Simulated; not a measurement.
**NbC: response to strain**

NbC is deformed so: zz strain of -3 %. What stress and forces result, by LAPW, PAW and all-electron datasets made for the crystal?

Computed with an electronic-structure code (DFT PBEsol, scalar-relativistic, unless a step's input says otherwise).

## Step 1: Starting point

The structure is cubic, space group Fm-3m (No. 225). Conventional cell: a = 4.400 Å, b = 4.400 Å, c = 4.400 Å, α = 90.00°, β = 90.00°, γ = 90.00°. Nb (site symmetry m-3m) is surrounded by 6 C at 2.20 Å. C (site symmetry m-3m) is surrounded by 6 Nb at 2.20 Å.

Structure file:

```
Nb C
1.0
     0.00000    2.20000    2.20000
     2.20000    0.00000    2.20000
     2.20000    2.20000    0.00000
Nb C
1 1
Direct
  0.00000 0.00000 0.00000
  0.50000 0.50000 0.50000
```

Atoms are numbered in the order of the input: Nb1, C2.

## Step 2: After the deformation

Space group Fm-3m before, I4/mmm after.

## Step 3: LAPW, all electrons

input.yaml reads:

```yaml
crystal:
  lattice:
    - [0.0, 2.2, 2.134]
    - [2.2, 0.0, 2.134]
    - [2.2, 2.2, 0.0]
  atoms:
    - { symbol: Nb, position: [0.0, 0.0, 0.0] }
    - { symbol: C, position: [0.5, 0.5, 0.5] }
kpoints:
  mp_grid: { grid: [14, 14, 14] }
  band_path:
    path:
      - [0.0, 0.0, 0.0]
      - [0.0, 0.5, 0.5]
      - [0.25, 0.75, 0.5]
      - [0.0, 0.5, 0.0]
      - [0.0, 0.0, 0.0]
      - [0.5, 0.5, 0.0]
      - [0.3828515251, 0.6171484749, 0.0]
      - [-0.3828515251, 0.3828515251, 0.0]
      - [0.0, 0.0, 0.0]
    npoints: 5
scf:
  occupations: { method: fermi_dirac, width: 0.08 }
hamiltonian:
  xc: pbesol
  pseudopotentials: { kind: all_electron, lapw: { basis_error: 0.00025 } }
output:
  forces: true
  stress: true
  eigenvalues: true
```

The run is started by

```console
$ dft run input.yaml --threads 1 --pin off --max-ram 3072MiB --backend cpu --events-out ev --progress --plain --runs-dir out
```

The program printed, cut to the lines that bear on the results:

```text
LAPW: plane waves up to 9.794 Å⁻¹, error target 2.5e-4 eV per atom; small_component_spin mean_spin; C in spheres of 0.944 Å, 6 of its electrons in bands, Dirac shells []; Nb in spheres of 1.190 Å, 31 of its electrons in bands, Dirac shells []
[...]
Pseudopotentials: kind: all_electron
Pseudopotential: Nb, LAPW, valence charge 31, Koelling and Harmon's equation, gaussian nucleus
Pseudopotential: C, LAPW, valence charge 6, Koelling and Harmon's equation, gaussian nucleus
Functional definition: PBEsol
[...]
Crystal: 2 atoms, lattice volume = 20.657 Å³
Basis set: ecut = 365.47708825083066 eV, 331 PW (Γ), exchange–correlation at level 2
Bands: 23, of which v1, the nominal top of the filled ones, is band 19 counted from 1 (18 counted from 0)
Symmetry: 16 space group operations
Space group: I4/mmm (ITA 139), of the structure as read, at distance tolerance 2.7e-5 Å
k-points: 244 of 2744
[...]
SCF iter   1: F=—  HF=-104926.205960 eV  |F-HF|=—  |Δ(HF+E_count)|=         —  Δρ=1.88e-1  dr2=9.19e0  ethr=2.49e-2  ⟨swp⟩=2.0  Hψ=36113  notcnv=0
[...]
the basis was enlarged: its passes take 231.8 KiB over the memory plan, 1 of 1 planned eigensolver slots
[...]
SCF iter  10: F=-104922.650211 eV  HF=-104922.650211 eV  |F-HF|=4.80e-10  |Δ(HF+E_count)|=   3.28e-8  Δρ=2.83e-6  dr2=1.34e-9  ethr=2.65e-10  ⟨swp⟩=2.0  Hψ=18270  notcnv=0
[...]
NSCF: frozen V_eff on 41 k-points
SCF converged after 10 iterations
Free energy (F): -104922.650211 eV
[...]
E sigma→0 (E₀):  -104922.643413 eV
Entropy (-TS):   -0.013595 eV (-6.797 meV/atom)
Fermi energy:    22.338067 eV
[...]
--- Forces (eV/Å), atoms counted from 1 ---
  atom   1  Nb    -0.00000000     0.00000000     0.00000000
  atom   2  C      0.00000000    -0.00000000    -0.00000000
[...]
--- Stress (GPa, compression-positive) ---
       16.025377       0.000000      -0.000000
        0.000000      16.025377      -0.000000
       -0.000000      -0.000000      40.596886
  P = ⅓ Tr σ = 24.2159 GPa (242.159 kbar)
--- Band table (eV; the first three rows and the last of 244) ---
[...]
```

Run time: 44 s. Hardware: 1 thread of Intel Xeon Platinum 8488C (Sapphire Rapids), shared host; peak memory 0.9 GiB.

Read from it: pressure 24.22 GPa; no gap.

## Step 4: Frozen-core PAW

input.yaml reads:

```yaml
crystal:
  lattice:
    - [0.0, 2.2, 2.134]
    - [2.2, 0.0, 2.134]
    - [2.2, 2.2, 0.0]
  atoms:
    - { symbol: Nb, position: [0.0, 0.0, 0.0] }
    - { symbol: C, position: [0.5, 0.5, 0.5] }
kpoints:
  mp_grid: { grid: [14, 14, 14] }
scf:
  occupations: { method: fermi_dirac, width: 0.08 }
hamiltonian:
  xc: pbesol
  pseudopotentials: { kind: paw }
output:
  forces: true
  stress: true
  eigenvalues: true
  efg: { contact_densities: true }
```

The run is started by

```console
$ dft run input.yaml --threads 1 --pin off --max-ram 3072MiB --backend cpu --events-out ev --progress --plain --runs-dir out
```

The program printed, cut to the lines that bear on the results:

```text
Nb: output.efg is read without spin–orbit coupling, which moves field gradients at and beside such atoms by some per cent and up to a factor of two; PAW files take it under magnetization.noncollinear and magnetization.spin_orbit
[...]
Pseudopotentials: kind: paw
Pseudopotential: Nb, paw, valence charge 13, recommended cutoff 420 eV (normal)
Pseudopotential: C, paw, valence charge 4, recommended cutoff 420 eV (normal)
Functional definition: PBEsol
[...]
Crystal: 2 atoms, lattice volume = 20.657 Å³
Basis set: ecut = 420 eV, 395 PW (Γ), exchange–correlation on 48×48×48 points (8 copies of the dense FFT grid, shifted against one another)
Bands: 13, of which v1, the nominal top of the filled ones, is band 9 counted from 1 (8 counted from 0)
Symmetry: 16 space group operations
Space group: I4/mmm (ITA 139), of the structure as read, at distance tolerance 2.7e-5 Å
k-points: 244 of 2744
[...]
  atom   1  Nb     0.00000000     0.00000000     0.00000000
  atom   2  C      0.00000000    -0.00000000    -0.00000000
[...]
--- Stress (GPa, compression-positive) ---
       16.082478       0.000000      -0.000000
        0.000000      16.082478      -0.000000
       -0.000000      -0.000000      40.670350
  P = ⅓ Tr σ = 24.2784 GPa (242.784 kbar)
--- PAW observables at the nuclei: V_zz in 10²¹ V/m², potentials from the cell's mean, atoms counted from 1 ---
  atom   1  Nb V_zz =    -6.055786   η = 0.0000   by run symmetry: allowed
            electrostatic potential = -6146.576922 V   contact ρ = 540034.876340 e/Å³
  atom   2  C  V_zz =    -0.444399   η = 0.0000   by run symmetry: allowed
            electrostatic potential = -428.254530 V   contact ρ = 862.244129 e/Å³
--- Band table (eV; the first three rows and the last of 244) ---
  k-point 0: bands = ["-35.1240", "-10.8158", "-10.8052", "-10.8052", "6.5375", "18.7579", "18.7579", "19.1195", "19.9973", "19.9973", "20.2265", "20.5818", "20.9063", "28.9610", "30.2130", "43.4862", "44.2649"]
[...]
```

Wall time 4.7 s (1 thread of Intel Xeon Platinum 8488C (Sapphire Rapids), shared host); peak memory 0.44 GiB.

Result: pressure 24.28 GPa; no gap; Vzz Nb1 -6.06 (η = 0.00), C2 -0.44 (η = 0.00) (10²¹ V/m²).

## Step 5: Datasets made for this crystal

input.yaml, as its differences from that of step 4:

```diff
@@ -14,3 +14,3 @@
   xc: pbesol
-  pseudopotentials: { kind: paw }
+  pseudopotentials: { kind: all_electron, datasets: crystal }
 output:
```

The run is started by

```console
$ dft run input.yaml --threads 1 --pin off --max-ram 3072MiB --backend cpu --events-out ev --progress --plain --runs-dir out
```

The program printed, cut to the lines that bear on the results:

```text
[...]
band count auto-derived: 15 (N_el = 17.0; filled up to band 9; 13 by the electrons, moments and atoms)
Nb: output.efg is read without spin–orbit coupling, which moves field gradients at and beside such atoms by some per cent and up to a factor of two; PAW files take it under magnetization.noncollinear and magnetization.spin_orbit
[...]
Pseudopotentials: kind: all_electron
Pseudopotential: Nb, paw, valence charge 13, recommended cutoff 360 eV (normal), Koelling and Harmon's equation, gaussian nucleus
Pseudopotential: C, paw, valence charge 4, recommended cutoff 360 eV (normal), Koelling and Harmon's equation, gaussian nucleus
Functional definition: PBEsol
[...]
Crystal: 2 atoms, lattice volume = 20.657 Å³
Basis set: ecut = 360 eV, 331 PW (Γ), exchange–correlation on 40×40×40 points (8 copies of the dense FFT grid, shifted against one another)
[...]
--- Forces (eV/Å), atoms counted from 1 ---
  atom   1  Nb     0.00000000     0.00000000     0.00000000
  atom   2  C      0.00000000    -0.00000000    -0.00000000
[...]
--- Stress (GPa, compression-positive) ---
       16.027699       0.000000      -0.000000
        0.000000      16.027699      -0.000000
       -0.000000      -0.000000      40.599547
  P = ⅓ Tr σ = 24.2183 GPa (242.183 kbar)
--- PAW observables at the nuclei: V_zz in 10²¹ V/m², potentials from the cell's mean, atoms counted from 1 ---
  atom   1  Nb V_zz =    -6.233009   η = 0.0000   by run symmetry: allowed
            electrostatic potential = -6144.705007 V   contact ρ = 540089.716377 e/Å³
  atom   2  C  V_zz =    -0.446997   η = 0.0000   by run symmetry: allowed
            electrostatic potential = -427.452784 V   contact ρ = 862.392153 e/Å³
--- Band table (eV; the first three rows and the last of 244) ---
  k-point 0: bands = ["-33.1599", "-8.8469", "-8.8365", "-8.8365", "8.5027", "20.7225", "20.7225", "21.0845", "21.9615", "21.9615", "22.1896", "22.5444", "22.8684", "30.9429"]
[...]
```

Wall time 16 s (1 thread of Intel Xeon Platinum 8488C (Sapphire Rapids), shared host); peak memory 0.65 GiB.

Result: pressure 24.22 GPa; no gap; Vzz Nb1 -6.23 (η = 0.00), C2 -0.45 (η = 0.00) (10²¹ V/m²).

## Step 6: Stress and forces compared

Stress (GPa, compression positive):

| method | xx | yy | zz | yz | xz | xy |
| --- | --- | --- | --- | --- | --- | --- |
| LAPW | 16.03 | 16.03 | 40.60 | 0.00 | 0.00 | 0.00 |
| PAW | 16.08 | 16.08 | 40.67 | 0.00 | 0.00 | 0.00 |
| crystal datasets | 16.03 | 16.03 | 40.60 | 0.00 | 0.00 | 0.00 |

| method | pressure (GPa) | Vzz Nb1 (10²¹ V/m²) | Vzz C2 (10²¹ V/m²) | SCF cycles, all passes |
| --- | --- | --- | --- | --- |
| LAPW | 24.22 | – | – | 10 |
| PAW | 24.28 | -6.06 | -0.44 | 6 |
| crystal datasets | 24.22 | -6.23 | -0.45 | 8 |

## Step 7: Summary of results

```
                                 quantity                                              value
                                 pressure  LAPW 24.22, PAW 24.28, crystal datasets 24.22 GPa
largest shear or deviatoric stress (LAPW)                                          16.38 GPa
```

**Reading.** The largest part of the stress beyond the pressure is 16.38 GPa in size, in the zz component; the atoms are carried along and not relaxed. No run of the undeformed cell stands beside it, so the pressure holds what the given cell had before the change. PAW: stress within 0.07 GPa of LAPW. Crystal datasets: stress within 0.01 GPa of LAPW.
